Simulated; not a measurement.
The system is GdPd3.

```
Gd Pd
1.0
     4.08000    0.00000    0.00000
     0.00000    4.08000    0.00000
     0.00000    0.00000    4.08000
Gd Pd
1 3
Direct
  0.00000 0.00000 0.00000
  0.50000 0.50000 0.00000
  0.50000 0.00000 0.50000
  0.00000 0.50000 0.50000
```

Base run:

* Program: an electronic-structure code
* Functional: PBEsol
* Potentials or basis: built-in PAW
* Cutoff: 420 eV (not typed: the program's choice for these potentials)
* k mesh: 7 × 7 × 7
* Occupations: fermi-dirac, width 0.05 eV
* Spin: collinear spin, ferromagnetic start
* Starting moments: [7.0, 0.0, 0.0, 0.0] μB

Its results: band gap on the k mesh none (metal or under the smearing width); pressure -0.8 GPa; net moment 7.05 μB per cell; site moments Gd +6.92; Pd +0.01 μB.

Problem. After a change of settings the same cell gave: band gap on the k mesh none (metal or under the smearing width); pressure -5.5 GPa; net moment 7.04 μB per cell; site moments Gd +6.91; Pd +0.01 μB. Which change was it?
A. functional from PBEsol to PBEsol0; k mesh from 7 × 7 × 7 to 4 × 4 × 4
B. functional from PBEsol to LDA
C. functional from PBEsol to PBE0; k mesh from 7 × 7 × 7 to 4 × 4 × 4

Solution. B.

LDA binds more tightly than PBEsol, so the same cell stands under less pressure.

Caveats: spin-orbit coupling is left out, which moves the levels of the heavy elements; without U or exact exchange the f levels are misplaced, which can shift volumes; the PAW data sets come from PBE, with cores solved anew for the run's functional, which leaves a small shift of forces and pressure.

Runs at the PBE level aren't shown here.

Wall times with 4 atoms in the input: LDA band structure, 5.3 s; PBEsol band structure, 12 s; PBEsol0 single point, 66 s; PBE0 single point, 69 s. They ran on 2 threads of various AMD EPYC and Intel Xeon processors. Launch command: `dft run input.yaml --threads 2 --pin off --max-ram 5632MiB --backend cpu --events-out ev --progress --plain --runs-dir out`. Each time covers all that its run computed. The hosts were shared, and the program was a development build.
